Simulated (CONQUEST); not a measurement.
**GeSe under changes of volume**

One of the cells (22.567 Å³/atom); the others are scaled copies at fixed shape and fractional positions:

```xyz
8
Lattice="3.8200 0.0000 0.0000 0.0000 4.3800 0.0000 0.0000 0.0000 10.7900" Properties=species:S:1:pos:R:3 pbc="T T T"
Se    0.9550    2.2031    1.5969
Se    0.9550    4.3669    6.9919
Se    2.8650    0.0131    3.7981
Se    2.8650    2.1769    9.1931
Ge    0.9550    0.4643    9.4844
Ge    0.9550    1.7257    4.0894
Ge    2.8650    2.6543    6.7006
Ge    2.8650    3.9157    1.3056
```

```yaml
Program: CONQUEST 1.3
Functional: LDA
Potentials_or_basis: PseudoDojo NC LDA, DZP, grid of 36 × 48 × 108 points
k_mesh: 7 × 6 × 3
Occupations: fermi-dirac, width 0.05 eV
Spin: no spin polarisation
```

```csv
volume (Å³/atom),energy over the lowest point (meV/atom),pressure (GPa),gap on the mesh (eV),largest force (eV/Å)
21.213,?,?,?,?
21.664,6.38,2.7,0.51,0.540
22.115,1.22,1.1,0.56,0.421
22.567,0.00,-0.2,0.60,0.315
23.018,2.32,-1.4,0.64,0.222
23.469,7.88,-2.5,0.68,0.164
23.921,16.42,-3.6,0.72,0.197
```

**Question.** What does the run at 21.213 Å³/atom give?

**Answer.** Energy over the lowest point 16.39 meV/atom; pressure 4.4 GPa; gap on the mesh 0.46 eV; largest force 0.704 eV/Å.

Worked out: A Birch-Murnaghan fit of order 3 (a polynomial in V^(-2/3)) to the other rows has its minimum at 22.49 Å³/atom with B0 = V·E''(V) = 64 GPa and B' = 3.7 at fixed shape and positions, which overstates the stiffness. It gives 15.83 meV/atom at 21.213 Å³/atom, against the run's 16.39, and -dE/dV = 4.2 GPa, against 4.4. A straight line through the other rows of the gap, of slope 2.09 eV per unit of ln V, extrapolates to 0.47 eV, against the run's 0.46.

Energies are extrapolated to zero smearing.

Caveats: an odd mesh through Γ misses points on the zone boundary, where band edges often lie; the basis of atomic orbitals isn't converged, which shifts pressures, moduli and gaps. Spin-orbit coupling on Ge, Se is left out.

Cost: 7 timed runs behind this (LDA equation of state) took 65 to 71 s of wall time each (median 65 s), on one thread of Intel Xeon 6975P-C (Granite Rapids). Launch command: `Conquest`. The hosts were shared with other jobs.
